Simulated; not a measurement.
**P2W: a P atom hops into a vacancy**

One P atom is taken out of a 2×1×2 supercell of P2W. How high is the barrier for its neighbour P15, 2.14 Å away, to move into the hole? The program relaxes both ends, then the band.

Method: DFT PBE, plane waves, PAW, scalar-relativistic, no spin polarisation.

## 1. The starting structure

The cell holds 23 atoms (P15W8): a = 6.314 Å, b = 5.786 Å, c = 9.922 Å, α = 90.00°, β = 90.00°, γ = 74.17°.

The empty site lies at (4.73, -0.81, 0.57) Å, and P15 starts at (4.75, -2.25, -1.01) Å. All atoms were shaken by about 0.02 Å to break the symmetry.

Coordinates:

```xyz
23
Lattice="6.3145 0.0000 0.0000 1.5786 -5.5664 0.0000 0.0000 0.0000 -9.9223" Properties=species:S:1:pos:R:3 pbc="T T T"
P     1.5856   -0.7600   -4.3778
P     3.1465   -4.8259   -1.8875
P     1.5620   -2.2228   -0.9767
P     3.1638   -3.3502   -3.4623
W     1.5940   -4.5637    0.0023
W     3.1774   -1.0155   -2.5051
P     1.5811   -0.7795   -9.3459
P     3.1320   -4.7709   -6.8283
P     1.5636   -2.3052   -5.9606
P     3.1651   -3.3210   -8.3971
W     1.6200   -4.5311   -4.9850
W     3.1301   -1.0487   -7.4502
P     4.7016   -0.7725   -4.3657
P     6.2984   -4.8096   -1.8678
P     4.7482   -2.2524   -1.0136
P     6.2808   -3.2916   -3.4597
W     4.7574   -4.5473    0.0122
W     6.2961   -1.0403   -2.4684
P     6.3410   -4.7883   -6.8676
P     4.7654   -2.2675   -5.9539
P     6.3140   -3.2891   -8.4315
W     4.7511   -4.5474   -4.9474
W     6.3419   -1.0434   -7.4299
```

## 2. Nudged elastic band

crystal.atoms is the first end and neb.final_atoms the second, which differs in P15 alone.

File input.yaml:

```yaml
crystal:
  lattice:
    - [6.314484, 0.0, 0.0]
    - [1.578621, -5.566448, 0.0]
    - [0.0, 0.0, -9.922332]
  atoms:
    - { symbol: P, position: [0.21697347, 0.13653387, 0.44120188] }
    - { symbol: P, position: [0.28155201, 0.86697017, 0.1902266] }
    - { symbol: P, position: [0.1475433, 0.39931319, 0.09843577] }
    - { symbol: P, position: [0.35056929, 0.60185298, 0.34894114] }
    - { symbol: W, position: [0.04747399, 0.81985463, -0.00022742] }
    - { symbol: W, position: [0.45758654, 0.18243143, 0.25246957] }
    - { symbol: P, position: [0.21538611, 0.14003535, 0.94190553] }
    - { symbol: P, position: [0.28173388, 0.85708124, 0.6881786] }
    - { symbol: P, position: [0.14409053, 0.41412787, 0.60072714] }
    - { symbol: P, position: [0.35208601, 0.59660479, 0.846279] }
    - { symbol: W, position: [0.05305541, 0.81399662, 0.50240701] }
    - { symbol: W, position: [0.44860473, 0.188402, 0.75085626] }
    - { symbol: P, position: [0.70987406, 0.13877573, 0.43998917] }
    - { symbol: P, position: [0.78145325, 0.86402572, 0.18823863] }
    - { symbol: P, position: [0.65078848, 0.40464324, 0.10215363] }
    - { symbol: P, position: [0.84682586, 0.59133232, 0.34867593] }
    - { symbol: W, position: [0.54918885, 0.81690657, -0.00122796] }
    - { symbol: W, position: [0.9503618, 0.18689605, 0.24877114] }
    - { symbol: P, position: [0.78914141, 0.86021444, 0.69213268] }
    - { symbol: P, position: [0.65284341, 0.40734565, 0.60005472] }
    - { symbol: P, position: [0.85219861, 0.59088063, 0.84975071] }
    - { symbol: W, position: [0.54818522, 0.8169262, 0.49861037] }
    - { symbol: W, position: [0.95748082, 0.18745092, 0.74880152] }
kpoints:
  mp_grid: { grid: [2, 3, 2] }
magnetization:
  spin_polarized: false
scf:
  occupations: { method: fermi_dirac, width: 0.1 }
hamiltonian:
  pseudopotentials: { kind: paw }
  xc: pbe
basis:
  ecutwfc: 420
neb:
  images: 3
  relax_end_points: true
  climbing: true
  f_tol: 0.1
  max_iterations: 40
  order_check: false
  final_atoms:
    - { symbol: P, position: [0.21697347, 0.13653387, 0.44120188] }
    - { symbol: P, position: [0.28155201, 0.86697017, 0.1902266] }
    - { symbol: P, position: [0.1475433, 0.39931319, 0.09843577] }
    - { symbol: P, position: [0.35056929, 0.60185298, 0.34894114] }
    - { symbol: W, position: [0.04747399, 0.81985463, -0.00022742] }
    - { symbol: W, position: [0.45758654, 0.18243143, 0.25246957] }
    - { symbol: P, position: [0.21538611, 0.14003535, 0.94190553] }
    - { symbol: P, position: [0.28173388, 0.85708124, 0.6881786] }
    - { symbol: P, position: [0.14409053, 0.41412787, 0.60072714] }
    - { symbol: P, position: [0.35208601, 0.59660479, 0.846279] }
    - { symbol: W, position: [0.05305541, 0.81399662, 0.50240701] }
    - { symbol: W, position: [0.44860473, 0.188402, 0.75085626] }
    - { symbol: P, position: [0.70987406, 0.13877573, 0.43998917] }
    - { symbol: P, position: [0.78145325, 0.86402572, 0.18823863] }
    - { symbol: P, position: [0.71275568, 0.14513749, -0.05735942] }
    - { symbol: P, position: [0.84682586, 0.59133232, 0.34867593] }
    - { symbol: W, position: [0.54918885, 0.81690657, -0.00122796] }
    - { symbol: W, position: [0.9503618, 0.18689605, 0.24877114] }
    - { symbol: P, position: [0.78914141, 0.86021444, 0.69213268] }
    - { symbol: P, position: [0.65284341, 0.40734565, 0.60005472] }
    - { symbol: P, position: [0.85219861, 0.59088063, 0.84975071] }
    - { symbol: W, position: [0.54818522, 0.8169262, 0.49861037] }
    - { symbol: W, position: [0.95748082, 0.18745092, 0.74880152] }
```

Run with:

```
$ dft run input.yaml --threads 4 --pin off --max-ram 8192MiB --backend cpu --events-out ev --progress --plain --runs-dir out
```

What it wrote, cut to the lines that bear on the results:

```text
Warning: neb: disabling space-group detection — the band's intermediate images generally break the endpoint symmetry, so no spatial operation reduces the k-mesh or symmetrises the density, except that a semilocal band can use its path's symmetry ahead of convergence; time reversal is [...]
Warning: RAYON_NUM_THREADS=4 ignored (pool sized by the plan → 4); use --threads N
[...]
Pseudopotentials: kind: paw
Pseudopotential: P, paw, valence charge 5, recommended cutoff 420 eV (normal), P.paw
Pseudopotential: W, paw, valence charge 14, recommended cutoff 420 eV (normal), W.paw
Functional definition: PBE
[...]
parallel-image band execution: 3 concurrent image workers
NEB image 0
Crystal: 23 atoms, lattice volume = 348.762 Å³
Basis set: ecut = 420 eV, 6857 PW (Γ), exchange–correlation on 90×80×144 points (8 copies of the dense FFT grid, shifted against one another)
Bands: 117, of which v1, the nominal top of the filled ones, is band 94 counted from 1 (93 counted from 0)
Symmetry: 1 space group operations
k-points: 8 of 12 (time reversal used)
[...]
SCF iter   1: F=—  HF=-94419.839497 eV  |F-HF|=—  |Δ(HF+E_count)|=         —  Δρ=7.77e-3  dr2=2.99e-1  ethr=1.77e-3  ⟨swp⟩=6.9  Hψ=4084  notcnv=0
[...]
NSCF: frozen V_eff on 8 k-points
NEB image 4
[...]
NSCF: frozen V_eff on 8 k-points
NEB end point (image 0): max|allowed force component| = 1.483e0 eV/Å (the criterion of neb.relax_end_points is 2.000e-2)
NEB end point (image 4): max|allowed force component| = 1.381e0 eV/Å (the criterion of neb.relax_end_points is 2.000e-2)
NEB image 0, for its relaxation
[...]
NEB image 0, for its relaxation
[...]
SCF iter   6: F=—  HF=-94420.180865 eV  |F-HF|=—  |Δ(HF+E_count)|=   3.22e-5  Δρ=9.27e-6  dr2=5.65e-7  ethr=5.83e-9  ⟨swp⟩=2.4  Hψ=1450  notcnv=0  defer=26
```

## 3. The output, continued

Output, continued, cut to the lines that bear on the results:

```text
SCF iter   7: F=-94420.180865 eV  HF=-94420.180865 eV  |F-HF|=1.52e-8  |Δ(HF+E_count)|=   1.49e-8  Δρ=2.56e-6  dr2=5.06e-8  ethr=5.35e-11  ⟨swp⟩=4.4  Hψ=2993  notcnv=0
[...]
NEB image 0, for its relaxation
[...]
NEB image 0, for its relaxation
[...]
NEB image 0, for its relaxation
[...]
NEB image 0
[...]
NSCF: frozen V_eff on 8 k-points
NEB end point (image 0): relaxed in 32 SCF iterations, 0.477581 eV lower, largest move of an atom 0.091 Å; not tested for a saddle point
NEB image 4, for its relaxation
[...]
NEB image 4, for its relaxation
[...]
NEB image 4, for its relaxation
[...]
NEB image 4, for its relaxation
[...]
NEB image 4, for its relaxation
[...]
SCF iter   4: F=—  HF=-94420.445573 eV  |F-HF|=—  |Δ(HF+E_count)|=   4.68e-5  Δρ=1.21e-5  dr2=3.23e-6  ethr=1.28e-8  ⟨swp⟩=2.5  Hψ=1422  notcnv=0  defer=16
```

## 4. The log goes on

The log, continued, cut to the lines that bear on the results:

```text
SCF iter   5: F=—  HF=-94420.445573 eV  |F-HF|=—  |Δ(HF+E_count)|=   2.42e-7  Δρ=4.04e-6  dr2=1.63e-7  ethr=1.73e-9  ⟨swp⟩=1.1  Hψ=920  notcnv=0  defer=16
[...]
NEB image 4, for its relaxation
[...]
NEB image 4
[...]
NSCF: frozen V_eff on 8 k-points
NEB end point (image 4): relaxed in 40 SCF iterations, 0.685964 eV lower, largest move of an atom 0.348 Å; not tested for a saddle point
NEB image 1
[...]
NEB image 2
[...]
NEB image 3
[...]
SCF iter   7: F=-94420.061753 eV  HF=-94420.061753 eV  |F-HF|=4.65e-8  |Δ(HF+E_count)|=   5.62e-8  Δρ=2.83e-6  dr2=8.90e-8  ethr=5.35e-11  ⟨swp⟩=4.0  Hψ=3536  notcnv=0
[...]
NEB iter   1: max|band force component| = 8.770e-1 eV/Å  barrier→ = 0.3747 eV  barrier← = 0.5348 eV  Δτ_max = 0.1696 Å  (48 SCF iters)
[...]
    - { symbol: P, position: [0.7146600763823734, 0.14242549050987333, 0.43956006083960625] }
    - { symbol: P, position: [0.786334916256749, 0.8487972582185419, 0.18704666820851518] }
    - { symbol: P, position: [0.6689534438683497, 0.3135939398819287, 0.0671214261959485] }
    - { symbol: P, position: [0.8493169286751945, 0.5865576127265735, 0.3470527216762635] }
    - { symbol: W, position: [0.5468116667350691, 0.8348737039128868, -0.007459304016471653] }
    - { symbol: W, position: [0.9536565385038898, 0.1741605447072537, 0.24573139174138597] }
    - { symbol: P, position: [0.7855773429439914, 0.8662580837174787, 0.6959871283567545] }
    - { symbol: P, position: [0.6478903705457395, 0.40651544993301053, 0.5999982879667167] }
    - { symbol: P, position: [0.8497834651743467, 0.5960321651558992, 0.8498715735302242] }
    - { symbol: W, position: [0.5476065459094582, 0.8139486338201231, 0.49831580733128555] }
    - { symbol: W, position: [0.9554816426822587, 0.19011670044917778, 0.7443385535482108] }
```

It took 4.5 min on 4 threads of Arm Neoverse V1, shared host; peak memory 1.9 GiB.

## 5. What the band shows

Images 0 and 4 are the ends. Energies count from image 0; the path length is the program's own measure over all atoms.

```
image  path (Å)  energy (eV)     P15 x y z (Å)  band force (eV/Å)
    0     0.000       0.0000  4.73 -2.28 -1.05                  -
    1     0.344       0.0937  4.73 -2.02 -0.83              0.018
   2*     0.688       0.1637  4.72 -1.75 -0.67              0.027
    3     1.326       0.0402  4.76 -1.24 -0.29              0.030
    4     1.964      -0.1601   4.74 -1.01 0.28                  -
```

The star marks the climbing image.

image, energy (eV) and a bar:
```
        0      0.000 ###############
        1      0.094 ########################
        2      0.164 ##############################
        3      0.040 ###################
        4     -0.160
```

The top of the band by iteration:

```
iteration  highest image above image 0 (eV)  largest band force (eV/Å)
        1                            0.3747                      0.877
        2                            0.1924                      0.420
        3                            0.1747                      0.285
        4                            0.1644                      0.118
        5                            0.1637                      0.030
```

Positions of all images (Å):

```xyz
23
Lattice="6.314 0.000 0.000 1.579 -5.566 0.000 0.000 0.000 -9.922" Properties=species:S:1:pos:R:3 pbc="T T T" image=0 dE=0.0000
P     1.575   -0.794   -4.365
P     3.140   -4.767   -1.866
P     1.587   -2.258   -0.966
P     3.159   -3.328   -3.470
W     1.586   -4.538    0.009
W     3.163   -1.032   -2.458
P     1.591   -0.786   -9.282
P     3.163   -4.783   -6.868
P     1.579   -2.247   -5.950
P     3.170   -3.276   -8.455
W     1.574   -4.556   -4.965
W     3.134   -1.043   -7.398
P     4.741   -0.814   -4.391
P     6.320   -4.791   -1.833
P     4.728   -2.275   -1.053
P     6.313   -3.342   -3.446
W     4.728   -4.489   -0.010
W     6.308   -1.042   -2.468
P     6.315   -4.824   -6.947
P     4.748   -2.277   -5.973
P     6.303   -3.289   -8.453
W     4.745   -4.556   -4.953
W     6.349   -1.037   -7.408
23
Lattice="6.314 0.000 0.000 1.579 -5.566 0.000 0.000 0.000 -9.922" Properties=species:S:1:pos:R:3 pbc="T T T" image=1 dE=0.0937
P     1.574   -0.776   -4.357
P     3.172   -4.752   -1.843
P     1.587   -2.267   -0.981
P     3.174   -3.311   -3.447
W     1.574   -4.540    0.001
W     3.170   -1.016   -2.443
P     1.568   -0.798   -9.285
P     3.152   -4.789   -6.861
P     1.584   -2.235   -5.942
P     3.170   -3.291   -8.461
W     1.577   -4.536   -4.941
W     3.140   -1.041   -7.412
P     4.739   -0.803   -4.377
P     6.306   -4.746   -1.841
P     4.726   -2.024   -0.835
P     6.297   -3.302   -3.446
W     4.742   -4.548    0.029
W     6.299   -1.004   -2.449
P     6.324   -4.827   -6.923
P     4.740   -2.271   -5.966
P     6.310   -3.309   -8.439
W     4.743   -4.546   -4.952
W     6.344   -1.051   -7.401
23
Lattice="6.314 0.000 0.000 1.579 -5.566 0.000 0.000 0.000 -9.922" Properties=species:S:1:pos:R:3 pbc="T T T" image=2 dE=0.1637
P     1.574   -0.756   -4.351
P     3.190   -4.743   -1.820
P     1.586   -2.266   -0.978
P     3.185   -3.294   -3.422
W     1.558   -4.551    0.002
W     3.169   -0.993   -2.437
P     1.542   -0.816   -9.273
P     3.146   -4.787   -6.850
P     1.586   -2.222   -5.931
P     3.183   -3.307   -8.469
W     1.577   -4.513   -4.917
W     3.149   -1.038   -7.416
P     4.738   -0.793   -4.361
P     6.305   -4.725   -1.856
P     4.719   -1.746   -0.666
P     6.289   -3.265   -3.444
W     4.771   -4.647    0.074
W     6.297   -0.969   -2.438
P     6.328   -4.822   -6.906
P     4.733   -2.263   -5.953
P     6.307   -3.318   -8.433
W     4.743   -4.531   -4.944
W     6.333   -1.058   -7.386
23
Lattice="6.314 0.000 0.000 1.579 -5.566 0.000 0.000 0.000 -9.922" Properties=species:S:1:pos:R:3 pbc="T T T" image=3 dE=0.0402
P     1.576   -0.749   -4.319
P     3.202   -4.745   -1.809
P     1.582   -2.276   -0.989
P     3.198   -3.280   -3.408
W     1.544   -4.596   -0.002
W     3.189   -0.979   -2.428
P     1.538   -0.854   -9.281
P     3.145   -4.810   -6.847
P     1.579   -2.210   -5.926
P     3.194   -3.342   -8.469
W     1.582   -4.497   -4.906
W     3.161   -1.065   -7.432
P     4.740   -0.791   -4.348
P     6.286   -4.687   -1.876
P     4.757   -1.245   -0.292
P     6.279   -3.228   -3.457
W     4.778   -4.738    0.098
W     6.290   -0.939   -2.428
P     6.316   -4.832   -6.906
P     4.728   -2.262   -5.948
P     6.291   -3.337   -8.454
W     4.741   -4.522   -4.938
W     6.310   -1.076   -7.414
23
Lattice="6.314 0.000 0.000 1.579 -5.566 0.000 0.000 0.000 -9.922" Properties=species:S:1:pos:R:3 pbc="T T T" image=4 dE=-0.1601
P     1.573   -0.763   -4.307
P     3.186   -4.760   -1.848
P     1.584   -2.272   -0.996
P     3.199   -3.272   -3.433
W     1.567   -4.578    0.012
W     3.168   -0.985   -2.459
P     1.571   -0.837   -9.321
P     3.149   -4.805   -6.855
P     1.577   -2.211   -5.934
P     3.179   -3.328   -8.449
W     1.581   -4.491   -4.925
W     3.176   -1.044   -7.452
P     4.746   -0.788   -4.347
P     6.290   -4.744   -1.867
P     4.743   -1.008    0.285
P     6.275   -3.261   -3.440
W     4.750   -4.656    0.083
W     6.307   -0.963   -2.450
P     6.317   -4.795   -6.879
P     4.733   -2.250   -5.949
P     6.299   -3.323   -8.453
W     4.736   -4.516   -4.946
W     6.294   -1.047   -7.454
```

## 6. Summary of results

| quantity | value |
| --- | --- |
| relaxation of the ends | 0.478 eV lower, moves up to 0.09 Å; 0.686 eV lower, moves up to 0.35 Å |
| barrier forwards | 0.16 eV |
| barrier backwards | 0.32 eV |
| second end relative to first | -0.160 eV |
| highest image | 2 of 0 to 4, climbing |
| band iterations | 5 |

What this shows: The top lies 0.16 eV above the first end, or 6 kT at room temperature. The second end lies 0.16 eV below the first, so the ends are not equivalent, and the barrier differs by direction (0.16 forwards, 0.32 eV back). The input switches the test of curvatures off, so the top was not shown to be a first-order saddle. The cell of 23 atoms is small, so the barrier is not converged with size. The k-mesh is coarse for this cell.
